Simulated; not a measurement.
# Which way does GeS + GaSe ⇌ GeSe + GaS run?

Plane-wave DFT with scalar-relativistic PAW potentials, cutoff 420 eV, Γ-centred meshes chosen by cell and gap, Gaussian smearing with energies taken to zero width. Every cell was relaxed (cell and atoms) in a run of its own, within the symmetry of its start. Functional: PBE.

Total energies hold large constants for each element; a whole number of eV per atom of each element is taken off below, which cancels in a balanced reaction.

| compound | lowest structure computed | structures tried | V (Å³/atom) | gap on mesh (eV) | E (eV per formula unit, common shift removed) |
| --- | --- | --- | --- | --- | --- |
| GeS | Pnma | 7 | 22.03 | 1.24 | -0.5819 |
| GaSe | R3m | 6 | 28.70 | 1.34 | -1.2886 |
| GeSe | R3m | 5 | 23.74 | 0.50 | -0.5247 |
| GaS | P6_3/mmc | 3 | 25.36 | 2.03 | -1.4005 |

Task: Work out the reaction energy at 0 K.

Result: ΔE = E(GeSe) + E(GaS) − E(GeS) − E(GaSe) = -0.055 eV, or -5.3 kJ per mole of reaction (-13.7 meV/atom). The right side is lower: Ge takes Se and Ga takes S. The margin is under 15 meV/atom, within the error of the functional, so another functional could turn the sign. All four are computed as solids; where they are solids at ordinary conditions entropy changes little. A lower structure that wasn't tried would shift the value, and mixed crystals may lie lower than either side. This functional puts GeSe lowest in R3m, which isn't its usual phase at room temperature.

Each cell of GaS, GaSe, GeS holds layers, and where no dispersion correction was added their binding is poorly described.

Timing: 4 timed runs behind this (PBE cell relaxation; inputs of 2 to 8 atoms) took 5.9 s to 7 min of wall time each, on 1 to 4 threads of various AMD EPYC, Arm Neoverse and Intel Xeon processors. Launch command of the longest: `dft run input.yaml --threads 1 --pin off --max-ram 2560MiB --backend cpu --events-out ev --progress --plain --runs-dir out`. The hosts were shared, and the program was a development build.
